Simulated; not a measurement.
# GaN: generalised stacking fault

The calculation used DFT LDA, scalar-relativistic, plane waves, PAW. Cutoff 420 eV, Γ-centred 10×10×3 k-points, Gaussian smearing of 0.05 eV. No spin polarisation. Energies are free energies at this smearing, counted from the undisturbed cell; pressure is positive in compression.

Reference structure (as given, not relaxed at this level; it stands at -4.5 GPa):

```
CELL_PARAMETERS angstrom
-3.18000 0.00000 0.00000
-1.59000 -2.75396 0.00000
0.00000 0.00000 10.33200
ATOMIC_POSITIONS crystal
Ga 0.33333 0.33333 0.90625
Ga 0.33333 0.33333 0.40625
Ga 0.66667 0.66667 0.15625
Ga 0.66667 0.66667 0.65625
N 0.33333 0.33333 0.09375
N 0.33333 0.33333 0.59375
N 0.66667 0.66667 0.34375
N 0.66667 0.66667 0.84375
```

The cut lies on the cell's a–b face, a (0 0 1) plane (indices in the standard cell, whose axes needn't be the Cartesian ones shown) of area 8.76 Å², between layers 1.94 Å apart. Vector c is tilted by f times 1·a + 1·b (length 5.508 Å) with the atoms' Cartesian places fixed: one unrelaxed fault a cell.

**Question.** Over the sampled range (0.0000 to 0.9167), is the undisturbed cell the lowest point?

**Answer.** Yes, every other sampled point lies higher.

**Question.** Does the gap on the k-mesh survive along the scan?

**Answer.** It is 1.97 eV in the undisturbed cell and stays between 0.81 and 1.97 eV.

The scan:

| f | γ (mJ/m²) |
| --- | --- |
| 0.0000 | 0 |
| 0.0833 | 373 |
| 0.1667 | 1476 |
| 0.2500 | 2818 |
| 0.3333 | 3413 |
| 0.4167 | 3021 |
| 0.5000 | 2543 |
| 0.5833 | 2505 |
| 0.6667 | 2645 |
| 0.7500 | 2296 |
| 0.8333 | 1307 |
| 0.9167 | 353 |

Cost: 12 runs of about 6.9 core-minutes in all, on Arm Neoverse V1 (shared hosts).